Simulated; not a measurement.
Exchange couplings of EuGe₂ (P-3m1)

```
CELL_PARAMETERS angstrom
4.35825 0.00000 0.00000
-2.17913 3.77436 0.00000
0.00000 0.00000 4.29063
ATOMIC_POSITIONS crystal
Eu 0.00000 0.00000 0.00000
Ge 0.66667 0.33333 0.51573
Ge 0.33333 0.66667 0.48427
```

The source of the geometry is a structure from the Materials Project; atoms and cell stay fixed.

Settings: PBE, 7×7×10 k mesh, Fermi–Dirac smearing of 0.03 eV. PAW means the program on its default frozen-core files. Site moments are integrated in spheres about the atoms. Start moments (μB): Eu1 6.7.

Site moments (μB): Eu1 6.72, Ge2 -0.01, Ge3 -0.01. Cell moment 6.86 μB.

Couplings come from the force theorem (directions of the magnetic atoms constrained, all else relaxed) on a 7×7×10 mesh, with E = −Σ J e_i·e_j over ordered pairs of unit vectors, so positive J favours parallel moments.

| pair | count | J PAW (meV) |
| --- | --- | --- |
| Eu1–Eu at 4.29 Å | 2 | +0.13 |
| Eu1–Eu at 4.36 Å | 6 | -0.42 |
| Eu1–Eu at 6.12 Å | 12 | -0.20 |
| Eu1–Eu at 7.55 Å | 6 | +0.35 |
| Eu1–Eu at 8.58 Å | 2 | +0.15 |
| Eu1–Eu at 8.68 Å, set 1 | 6 | -0.22 |
| Eu1–Eu at 8.68 Å, set 2 | 6 | -0.34 |
| Eu1–Eu at 8.72 Å | 6 | +0.13 |
| Eu1–Eu at 9.62 Å | 12 | +0.04 |
| Eu1–Eu at 9.72 Å | 12 | -0.01 |
| Eu1–Eu at 11.43 Å, set 1 | 6 | +0.03 |
| Eu1–Eu at 11.43 Å, set 2 | 6 | +0.05 |

Pairs at one distance with different couplings are listed as sets.

The program reports that this state isn't the lowest of its own couplings. The gain of the softest rotation is smaller than what its band sum leaves out of a whole turn, though, so more bands could change its sign.

The couplings come from one mesh, and their convergence in k wasn't tested.

Without U a semilocal functional puts the f levels too near the Fermi level, which can change moments and the order of magnetic states; site and cell moments are spin moments. Spin–orbit coupling is left out although heavy atoms are present. With open f shells a run can end in a state that isn't the lowest. These are results for the start and cell typed. The real compound can order otherwise, in a larger cell, or not at all, since semilocal functionals without spin fluctuations often overstate magnetism; near a collapse of the moment, mesh and smearing move it by tens of per cent.

Run time: a run of the calculation behind this (3 atoms in its input) took 3.6 min (wall time) on 2 threads of Arm Neoverse V1, with a peak memory of 1.5 GiB. Launch command: `dft run input.yaml --threads 2 --pin off --max-ram 6144MiB --backend cpu --events-out ev --progress --plain --runs-dir out`. The host was shared with other jobs. The program was a development build.
